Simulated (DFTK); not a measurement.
# ZrS2 (P-3m1) in DFTK: notebook

One crystal, ZrS2, is run at these levels: PBEsol, RPBE, BLYP, AM05, WC; tasks: band structure.

Everything below comes from runs of DFTK 0.8.2. Logs are shortened: lines on timing, memory, paths and dates and some standing lists are left out, and cuts for length are marked.

**Experimental background.**

“Stress-Tuned Optical Transitions in Layered 1T-MX2 (M= Hf, Zr, Sn; X= S, Se) Crystals”, 2022, arxiv:2210.12074 quotes, for a bulk crystal of ZrS2: band gap 1.68 eV (indirect).

The results are compared with them further down.

**1. The structure**

It takes space group P-3m1 (No. 164, trigonal). Conventional cell: a = 3.691 Å, b = 3.691 Å, c = 6.041 Å, α = 90.00°, β = 90.00°, γ = 120.00°. Zr (site symmetry -3m) has 6 S at 2.57 Å as nearest neighbours. S (site symmetry 3m) has 3 Zr at 2.57 Å as nearest neighbours.

The cell is a database's computed one.

**2. Band structure, PBEsol**

Input file run.jl:

```julia
using DFTK
using PseudoPotentialData
using Unitful, UnitfulAtomic
using LinearAlgebra, Printf
include("save.jl")
disable_threading()

# lattice vectors are the columns
lattice = austrip(1u"Å") * [  3.6913825498  -1.8456912749            0.0;
                      0.0   3.1968310632            0.0;
                      0.0            0.0     6.04107701]
symbols   = [:Zr, :S, :S]
positions = [[0.0, 0.0, 0.0],
             [0.3333333333, 0.6666666667, 0.23790997],
             [0.6666666667, 0.3333333333, 0.76209003]]
pseudopotentials = Dict(:S => "S.upf", :Zr => "Zr.upf")
elements = Dict(s => ElementPsp(s, pseudopotentials; rcut=10.0) for s in unique(symbols))
atoms    = [elements[s] for s in symbols]

build_model(lattice, positions; symmetries=true) =
    model_DFT(lattice, atoms, positions;
              functionals=PBEsol(),
              temperature=austrip(0.05u"eV"),
              smearing=Smearing.FermiDirac(),
              symmetries)
Ecut  = 45.0  # hartree
kgrid = [6, 6, 4]
tol   = 1e-6
to_GPa = ustrip(uconvert(u"GPa", 1u"hartree/bohr^3"))

model = build_model(lattice, positions)
basis = PlaneWaveBasis(model; Ecut, kgrid)
display(basis)
scfres = self_consistent_field(basis;
                               tol,
                               nbandsalg=AdaptiveBands(model; n_bands_converge=17))
display(scfres.energies)
@printf "Fermi level: %.6f eV\n" ustrip(auconvert(u"eV", something(scfres.εF, NaN)))
forces = compute_forces_cart(scfres)
println("Forces (eV/Å)")
for (s, f) in zip(symbols, forces)
    @printf "%-3s %12.6f %12.6f %12.6f\n" s ustrip.(auconvert.(u"eV/Å", f))...
end
stress = compute_stresses_cart(scfres)
println("Stress (GPa)")
display(round.(stress * to_GPa; digits=4))
println("Levels at the first k-point (eV): ", round.(ustrip.(auconvert.(u"eV", scfres.eigenvalues[1][1:scfres.n_bands_converge])); digits=4))
save_scf!(scfres; forces, stress)

points = Dict("G" => [0.0, 0.0, 0.0], "A" => [0.0, 0.0, 0.5], "H" => [0.3333333333, 0.3333333333, 0.5], "K" => [0.3333333333, 0.3333333333, 0.0], "L" => [0.5, 0.0, 0.5], "M" => [0.5, 0.0, 0.0])
segments = [("G", "M", 6), ("M", "K", 4), ("K", "G", 7), ("G", "A", 3), ("A", "L", 6), ("L", "H", 4), ("H", "A", 7), ("L", "M", 3), ("K", "H", 3)]
kcoords = vcat([[points[a] + t * (points[b] - points[a]) for t in range(0, 1, n)] for (a, b, n) in segments]...)
bands = compute_bands(scfres, ExplicitKpoints(kcoords); n_bands=19, tol=1e-5)
for (k, ε) in zip(bands.basis.kpoints, bands.eigenvalues)
    @printf "%d %8.4f %8.4f %8.4f " k.spin k.coordinate...
    println(join([@sprintf("%9.4f", e) for e in ustrip.(auconvert.(u"eV", ε .- scfres.εF))]))
end
results["band_energies"] = rows(bands.eigenvalues); results["band_kpoints"] = rows(kcoords)
```

Potentials or basis: SG15 1.2 (PBE).

The run is started by

```sh
> julia --threads=1 run.jl  # save.jl only writes the numbers to a file and isn't shown; printed stress counts tension as positive; times include loading and compiling
```

Standard output:

```text
PlaneWaveBasis discretization:

    Ecut                 : 45.0 Ha
    fft_size             : (45, 45, 72), 145800 total points
    kgrid                : MonkhorstPack([6, 6, 4])
    num.   red. kpoints  : 144
    num. irred. kpoints  : 24

    Discretized Model(gga_x_pbe_sol+gga_c_pbe_sol, 3D):
        lattice (in Bohr)    : [6.9757    , -3.48785  , 0         ]
                               [0         , 6.04114   , 0         ]
                               [0         , 0         , 11.416    ]
        unit cell volume     : 481.08 Bohr³

        atoms                : S₂Zr
        atom potentials      : ElementPsp(:Zr, "Zr.upf")
                               ElementPsp(:S, "S.upf")
                               ElementPsp(:S, "S.upf")

        num. electrons       : 24
        spin polarization    : none
        temperature          : 0.0018375 Ha
        smearing             : DFTK.Smearing.FermiDirac()

        terms                : Kinetic()
                               AtomicLocal()
                               AtomicNonlocal()
                               Ewald(nothing)
                               PspCorrection()
                               Hartree()
                               Xc(gga_x_pbe_sol, gga_c_pbe_sol)
                               Entropy()
n     Energy            log10(ΔE)   log10(Δρ)   Diag   Δtime
---   ---------------   ---------   ---------   ----   ------
  1   -67.89870112856                   -0.79    6.6    19.7s
  2   -67.94890367274       -1.30       -1.22    2.0    10.1s
  3   -67.95450408924       -2.25       -1.72    3.3    12.4s
  4   -67.95462804023       -3.91       -2.72    1.8    8.32s
  5   -67.95463956551       -4.94       -2.96    4.2    13.8s
  6   -67.95464021151       -6.19       -3.55    1.4    8.62s
  7   -67.95464031260       -7.00       -4.41    2.9    11.6s
  8   -67.95464031569       -8.51       -4.81    3.5    11.3s
  9   -67.95464031602       -9.48       -5.57    2.2    10.2s
 10   -67.95464031604      -10.79       -6.15    3.6    12.2s
Energy breakdown (in Ha):
    Kinetic             21.3545761
    AtomicLocal         -62.0228760
    AtomicNonlocal      10.8729620
    Ewald               -46.6085509
    PspCorrection       0.7968876
    Hartree             17.9319491
    Xc                  -10.2795880
    Entropy             -0.0000002

    total               -67.954640316037
Fermi level: 5.998643 eV
Forces (eV/Å)
Zr     -0.000000     0.000000     0.000000
S      -0.000000     0.000000    -0.077570
S       0.000000    -0.000000     0.077570
Stress (GPa)
3×3 StaticArraysCore.SMatrix{3, 3, Float64, 9} with indices SOneTo(3)×SOneTo(3):
 2.45  0.0   -0.0
 0.0   2.45  -0.0
 0.0   0.0    0.8673
Levels at the first k-point (eV): [-43.3609, -21.3971, -21.2444, -21.2444, -7.0664, -5.6351, 1.2404, 2.7283, 2.7283, 5.446, 5.446, 5.4765, 7.0558, 7.0558, 7.8958, 10.5443, 10.5443]
1   0.0000   0.0000   0.0000  -49.3596 -27.3957 -27.2431 -27.2431 -13.0650 -11.6337  -4.7582  -3.2703  -3.2703  -0.5527  -0.5527  -0.5222   1.0571   1.0571   1.8972   4.5457   4.5457   5.0730   5.2697
1   0.1000   0.0000   0.0000  -49.3579 -27.3905 -27.2680 -27.2484 -12.9624 -11.6598  -4.6218  -3.3784  -3.2059  -1.2161  -0.8408  -0.4718   1.1529   1.3945   2.0086   4.1729   4.5040   5.5275   6.0582
1   0.2000   0.0000   0.0000  -49.3534 -27.3769 -27.3324 -27.2623 -12.6851 -11.7248  -4.2526  -3.5452  -3.0557  -2.3962  -1.2963  -0.6116   1.0555   1.9570   2.3184   4.1449   4.5273   6.4953   7.2169
1   0.3000   0.0000   0.0000  -49.3479 -27.4122 -27.3583 -27.2795 -12.3348 -11.7822  -4.0147  -3.4529  -3.3133  -2.9357  -1.5850  -1.1615   0.8605   2.3769   2.6995   4.6340   4.7746   6.9099   7.8316
1   0.4000   0.0000   0.0000  -49.3435 -27.4743 -27.3445 -27.2933 -12.1174 -11.7280  -4.5471  -3.3227  -2.9842  -2.9230  -1.8396  -1.6571   0.7101   2.6363   2.9578   5.0975   5.1291   6.6152   7.2373
1   0.5000   0.0000   0.0000  -49.3417 -27.4979 -27.3391 -27.2985 -12.0860 -11.6444  -4.8221  -3.0792  -2.9397  -2.8667  -2.1604  -1.6521   0.6531   2.7382   2.9930   5.2396   5.4438   6.1002   7.3550
[... 35 lines left out ...]
1   0.3333   0.3333   0.2500  -49.3395 -27.4181 -27.4181 -27.3330 -11.7954 -11.7954  -3.8664  -3.8664  -3.7318  -2.3525  -2.3525  -2.1204   1.7116   2.5421   2.5421   4.7671   4.7671   7.4471   8.5982
1   0.3333   0.3333   0.5000  -49.3395 -27.4180 -27.4180 -27.3330 -11.7965 -11.7965  -3.9275  -3.9275  -3.5719  -2.3596  -2.2345  -2.2345   1.7614   2.4167   2.4167   5.0455   5.0455   7.6114   8.0358
```

Run time: 5.5 min. Hardware: 1 thread of Intel Xeon Platinum 8259CL at 2.50GHz (Skylake/Cascade Lake), shared host; peak memory 2.2 GiB.

Results:

* Free energy: -1849.1400 eV
* Pressure: -1.9 GPa
* Largest force: 0.078 eV/Å
* Band gap on the k mesh: 1.00 eV, indirect (least direct gap 1.58 eV)
* Band gap along the path: 0.95 eV, indirect (least direct gap 1.58 eV)

Forces on the atoms (eV/Å):
```
Zr   0.000  0.000  0.000
S    0.000  0.000 -0.078
S    0.000  0.000  0.078
```

Levels at the corners of the path, in eV from the valence-band top:
```
point  band 9  band 10  band 11  band 12  band 13  band 14  band 15  band 16
    Γ   -2.80    -0.08    -0.08    -0.05     1.53     1.53     2.37     5.02
    M   -2.47    -2.39    -1.69    -1.18     1.12     3.21     3.46     5.71
    K   -3.32    -2.01    -2.01    -1.44     2.13     3.15     3.15     4.98
    Γ   -2.80    -0.08    -0.08    -0.05     1.53     1.53     2.37     5.02
    A   -2.77    -1.63    -0.18    -0.18     1.50     1.50     2.69     5.31
    L   -2.58    -2.24    -0.98    -0.80     0.95     3.20     3.47     5.31
    H   -3.10    -1.89    -1.76    -1.76     2.23     2.89     2.89     5.52
    A   -2.77    -1.63    -0.18    -0.18     1.50     1.50     2.69     5.31
    L   -2.58    -2.24    -0.98    -0.80     0.95     3.20     3.47     5.31
    M   -2.47    -2.39    -1.69    -1.18     1.12     3.21     3.46     5.71
    K   -3.32    -2.01    -2.01    -1.44     2.13     3.15     3.15     4.98
    H   -3.10    -1.89    -1.76    -1.76     2.23     2.89     2.89     5.52
```

Caveat: the potentials were made for another functional, which shifts forces and pressure; this functional lacks dispersion, which binds the layers, so the pressure and a relaxed spacing across them are unreliable.

**3. Band structure, RPBE**

Edit run.jl of step 2 so:

```diff
@@ -21,3 +21,3 @@
     model_DFT(lattice, atoms, positions;
-              functionals=PBEsol(),
+              functionals=[:gga_x_rpbe, :gga_c_pbe],
               temperature=austrip(0.05u"eV"),
```

Potentials or basis: SG15 1.2 (PBE).

The run is started by

```sh
> julia --threads=1 run.jl  # save.jl only writes the numbers to a file and isn't shown; printed stress counts tension as positive; times include loading and compiling
```

Standard output:

```text
PlaneWaveBasis discretization:

    Ecut                 : 45.0 Ha
    fft_size             : (45, 45, 72), 145800 total points
    kgrid                : MonkhorstPack([6, 6, 4])
    num.   red. kpoints  : 144
    num. irred. kpoints  : 24

    Discretized Model(gga_x_rpbe+gga_c_pbe, 3D):
        lattice (in Bohr)    : [6.9757    , -3.48785  , 0         ]
                               [0         , 6.04114   , 0         ]
                               [0         , 0         , 11.416    ]
        unit cell volume     : 481.08 Bohr³

        atoms                : S₂Zr
        atom potentials      : ElementPsp(:Zr, "Zr.upf")
                               ElementPsp(:S, "S.upf")
                               ElementPsp(:S, "S.upf")

        num. electrons       : 24
        spin polarization    : none
        temperature          : 0.0018375 Ha
        smearing             : DFTK.Smearing.FermiDirac()

        terms                : Kinetic()
                               AtomicLocal()
                               AtomicNonlocal()
                               Ewald(nothing)
                               PspCorrection()
                               Hartree()
                               Xc(gga_x_rpbe, gga_c_pbe)
                               Entropy()
n     Energy            log10(ΔE)   log10(Δρ)   Diag   Δtime
---   ---------------   ---------   ---------   ----   ------
  1   -68.02479813835                   -0.75    6.5    19.9s
  2   -68.08859091476       -1.20       -1.20    2.2    10.4s
  3   -68.09501643222       -2.19       -1.68    3.4    12.5s
  4   -68.09516111125       -3.84       -2.71    1.1    7.65s
  5   -68.09517363594       -4.90       -2.87    4.3    14.0s
  6   -68.09517455644       -6.04       -3.39    1.5    8.60s
  7   -68.09517474411       -6.73       -4.25    2.3    10.7s
  8   -68.09517475540       -7.95       -4.56    3.6    11.3s
  9   -68.09517475660       -8.92       -5.35    2.0    9.80s
 10   -68.09517475664      -10.37       -5.64    3.2    12.4s
 11   -68.09517475665      -11.67       -6.23    1.4    8.08s
Energy breakdown (in Ha):
    Kinetic             21.5388173
    AtomicLocal         -62.2881521
    AtomicNonlocal      10.8744049
    Ewald               -46.6085509
    PspCorrection       0.7968876
    Hartree             18.0588810
    Xc                  -10.4674625
    Entropy             -0.0000000

    total               -68.095174756647
Fermi level: 6.135589 eV
Forces (eV/Å)
Zr     -0.000000     0.000000     0.000000
S      -0.000000     0.000000     0.091049
S       0.000000    -0.000000    -0.091049
Stress (GPa)
3×3 StaticArraysCore.SMatrix{3, 3, Float64, 9} with indices SOneTo(3)×SOneTo(3):
 -2.138   0.0     0.0
  0.0    -2.138  -0.0
  0.0    -0.0    -3.0019
Levels at the first k-point (eV): [-43.4803, -21.5411, -21.3886, -21.3886, -6.9605, -5.5852, 1.4533, 2.8355, 2.8355, 5.5034, 5.5034, 5.552, 7.2297, 7.2297, 8.0837, 10.6105, 10.6105]
1   0.0000   0.0000   0.0000  -49.6159 -27.6767 -27.5242 -27.5242 -13.0961 -11.7208  -4.6823  -3.3001  -3.3001  -0.6322  -0.6322  -0.5836   1.0941   1.0941   1.9482   4.4749   4.4749   5.4494   5.5080
1   0.1000   0.0000   0.0000  -49.6143 -27.6717 -27.5478 -27.5293 -12.9971 -11.7463  -4.5495  -3.3991  -3.2383  -1.2540  -0.9008  -0.5403   1.1866   1.4133   2.0515   4.1786   4.4355   5.8761   6.2279
1   0.2000   0.0000   0.0000  -49.6100 -27.6589 -27.6086 -27.5425 -12.7299 -11.8100  -4.1927  -3.5474  -3.0939  -2.3904  -1.3387  -0.6758   1.1044   1.9629   2.3502   4.1552   4.4539   6.7878   7.4082
1   0.3000   0.0000   0.0000  -49.6047 -27.6842 -27.6412 -27.5587 -12.3940 -11.8662  -3.9756  -3.4198  -3.2971  -2.9773  -1.6231  -1.1974   0.9173   2.3796   2.7137   4.6228   4.6835   7.1307   8.0049
1   0.4000   0.0000   0.0000  -49.6004 -27.7429 -27.6283 -27.5718 -12.1883 -11.8137  -4.4835  -3.3104  -2.9689  -2.9621  -1.8470  -1.7000   0.7675   2.6319   2.9535   4.9902   5.1458   6.7697   7.4643
1   0.5000   0.0000   0.0000  -49.5988 -27.7652 -27.6233 -27.5768 -12.1596 -11.7337  -4.7491  -3.0759  -2.9768  -2.8570  -2.1549  -1.6981   0.7097   2.7282   2.9902   5.1264   5.4528   6.3158   7.5070
[... 35 lines left out ...]
1   0.3333   0.3333   0.2500  -49.5966 -27.6896 -27.6896 -27.6176 -11.8807 -11.8807  -3.8294  -3.8294  -3.6848  -2.3858  -2.3858  -2.1327   1.7575   2.5478   2.5478   4.7376   4.7376   7.7693   8.7242
1   0.3333   0.3333   0.5000  -49.5966 -27.6896 -27.6896 -27.6176 -11.8817 -11.8817  -3.8859  -3.8859  -3.5382  -2.3491  -2.2810  -2.2810   1.7995   2.4381   2.4381   4.9877   4.9877   8.0082   8.2128
```

Run time: 5.6 min. Hardware: 1 thread of Intel Xeon Platinum 8259CL at 2.50GHz (Skylake/Cascade Lake), shared host; peak memory 2.2 GiB.

Results:

| Quantity | Value |
| --- | --- |
| Free energy | -1852.9641 eV |
| Pressure | 2.4 GPa |
| Largest force | 0.091 eV/Å |
| Band gap on the k mesh | 1.13 eV, indirect (least direct gap 1.68 eV) |
| Band gap along the path | 1.09 eV, indirect (least direct gap 1.68 eV) |

Forces in eV/Å, atoms in the order of the input:
```
Zr   0.000  0.000  0.000
S    0.000  0.000  0.091
S    0.000  0.000 -0.091
```

Levels at the corners of the path, in eV from the valence-band top:
```
point  band 9  band 10  band 11  band 12  band 13  band 14  band 15  band 16
    Γ   -2.76    -0.09    -0.09    -0.04     1.63     1.63     2.49     5.02
    M   -2.44    -2.32    -1.61    -1.16     1.25     3.27     3.53     5.67
    K   -3.22    -1.96    -1.96    -1.40     2.25     3.21     3.21     5.05
    Γ   -2.76    -0.09    -0.09    -0.04     1.63     1.63     2.49     5.02
    A   -2.73    -1.50    -0.19    -0.19     1.61     1.61     2.79     5.29
    L   -2.54    -2.18    -0.97    -0.79     1.09     3.26     3.53     5.30
    H   -3.00    -1.81    -1.74    -1.74     2.34     2.98     2.98     5.53
    A   -2.73    -1.50    -0.19    -0.19     1.61     1.61     2.79     5.29
    L   -2.54    -2.18    -0.97    -0.79     1.09     3.26     3.53     5.30
    M   -2.44    -2.32    -1.61    -1.16     1.25     3.27     3.53     5.67
    K   -3.22    -1.96    -1.96    -1.40     2.25     3.21     3.21     5.05
    H   -3.00    -1.81    -1.74    -1.74     2.34     2.98     2.98     5.53
```

Caveat: the potentials were made for another functional, which shifts forces and pressure; this functional lacks dispersion, which binds the layers, so the pressure and a relaxed spacing across them are unreliable.

**4. Band structure, BLYP**

Edit run.jl of step 3 so:

```diff
@@ -21,3 +21,3 @@
     model_DFT(lattice, atoms, positions;
-              functionals=[:gga_x_rpbe, :gga_c_pbe],
+              functionals=[:gga_x_b88, :gga_c_lyp],
               temperature=austrip(0.05u"eV"),
```

The run is started by

```sh
> julia --threads=1 run.jl  # save.jl only writes the numbers to a file and isn't shown; printed stress counts tension as positive; times include loading and compiling
```

It took 5.6 min on 1 thread of Intel Xeon Platinum 8259CL at 2.50GHz (Skylake/Cascade Lake), shared host; peak memory 2.2 GiB.

It converged, with:

```
Free energy             : -1847.4509 eV
Pressure                : 4.1 GPa
Largest force           : 0.255 eV/Å
Band gap on the k mesh  : 1.12 eV, indirect (least direct gap 1.63 eV)
Band gap along the path : 1.07 eV, indirect (least direct gap 1.63 eV)
```

Forces in eV/Å, atoms in the order of the input:
```
Zr   0.000  0.000  0.000
S    0.000  0.000  0.255
S    0.000  0.000 -0.255
```

Stress tensor (GPa, compression positive):
```
4.41 0.00 0.00
0.00 4.41 0.00
0.00 0.00 3.63
```

Levels at the corners of the path, in eV from the valence-band top:
```csv
point,band 9,band 10,band 11,band 12,band 13,band 14,band 15,band 16
Γ,-2.75,-0.09,-0.09,-0.04,1.59,1.59,2.42,4.97
M,-2.44,-2.31,-1.62,-1.15,1.24,3.18,3.45,5.61
K,-3.19,-1.93,-1.93,-1.39,2.21,3.15,3.15,4.96
Γ,-2.75,-0.09,-0.09,-0.04,1.59,1.59,2.42,4.97
A,-2.73,-1.56,-0.19,-0.19,1.57,1.57,2.75,5.25
L,-2.55,-2.18,-0.95,-0.76,1.07,3.17,3.45,5.24
H,-2.97,-1.81,-1.73,-1.73,2.29,2.92,2.92,5.47
A,-2.73,-1.56,-0.19,-0.19,1.57,1.57,2.75,5.25
L,-2.55,-2.18,-0.95,-0.76,1.07,3.17,3.45,5.24
M,-2.44,-2.31,-1.62,-1.15,1.24,3.18,3.45,5.61
K,-3.19,-1.93,-1.93,-1.39,2.21,3.15,3.15,4.96
H,-2.97,-1.81,-1.73,-1.73,2.29,2.92,2.92,5.47
```

Caveat: the potentials were made for another functional, which shifts forces and pressure; this functional lacks dispersion, which binds the layers, so the pressure and a relaxed spacing across them are unreliable.

**5. Band structure, AM05**

Edit run.jl of step 4 so:

```diff
@@ -21,3 +21,3 @@
     model_DFT(lattice, atoms, positions;
-              functionals=[:gga_x_b88, :gga_c_lyp],
+              functionals=[:gga_x_am05, :gga_c_am05],
               temperature=austrip(0.05u"eV"),
```

The run is started by

```sh
> julia --threads=1 run.jl  # save.jl only writes the numbers to a file and isn't shown; printed stress counts tension as positive; times include loading and compiling
```

It took 5.5 min on 1 thread of Intel Xeon Platinum 8259CL at 2.50GHz (Skylake/Cascade Lake), shared host; peak memory 2.2 GiB.

Results (log left out):

* Free energy: -1847.9214 eV
* Pressure: -1.5 GPa
* Largest force: 0.130 eV/Å
* Band gap on the k mesh: 1.01 eV, indirect (least direct gap 1.59 eV)
* Band gap along the path: 0.97 eV, indirect (least direct gap 1.59 eV)

Forces on the atoms (eV/Å):
```
Zr   0.000  0.000  0.000
S    0.000  0.000 -0.130
S    0.000  0.000  0.130
```

Stress tensor (GPa, compression positive):
```
-2.10  0.00  0.00
 0.00 -2.10  0.00
 0.00  0.00 -0.22
```

Levels at the corners of the path, in eV from the valence-band top:
```csv
point,band 9,band 10,band 11,band 12,band 13,band 14,band 15,band 16
Γ,-2.80,-0.08,-0.08,-0.05,1.54,1.54,2.39,5.02
M,-2.47,-2.39,-1.67,-1.18,1.14,3.23,3.48,5.71
K,-3.31,-2.00,-2.00,-1.43,2.15,3.17,3.17,5.02
Γ,-2.80,-0.08,-0.08,-0.05,1.54,1.54,2.39,5.02
A,-2.77,-1.59,-0.18,-0.18,1.51,1.51,2.70,5.32
L,-2.58,-2.23,-0.98,-0.81,0.97,3.22,3.48,5.32
H,-3.09,-1.87,-1.76,-1.76,2.25,2.91,2.91,5.54
A,-2.77,-1.59,-0.18,-0.18,1.51,1.51,2.70,5.32
L,-2.58,-2.23,-0.98,-0.81,0.97,3.22,3.48,5.32
M,-2.47,-2.39,-1.67,-1.18,1.14,3.23,3.48,5.71
K,-3.31,-2.00,-2.00,-1.43,2.15,3.17,3.17,5.02
H,-3.09,-1.87,-1.76,-1.76,2.25,2.91,2.91,5.54
```

Caveat: the potentials were made for another functional, which shifts forces and pressure; this functional lacks dispersion, which binds the layers, so the pressure and a relaxed spacing across them are unreliable.

(Part 1 of 2 ends here.)
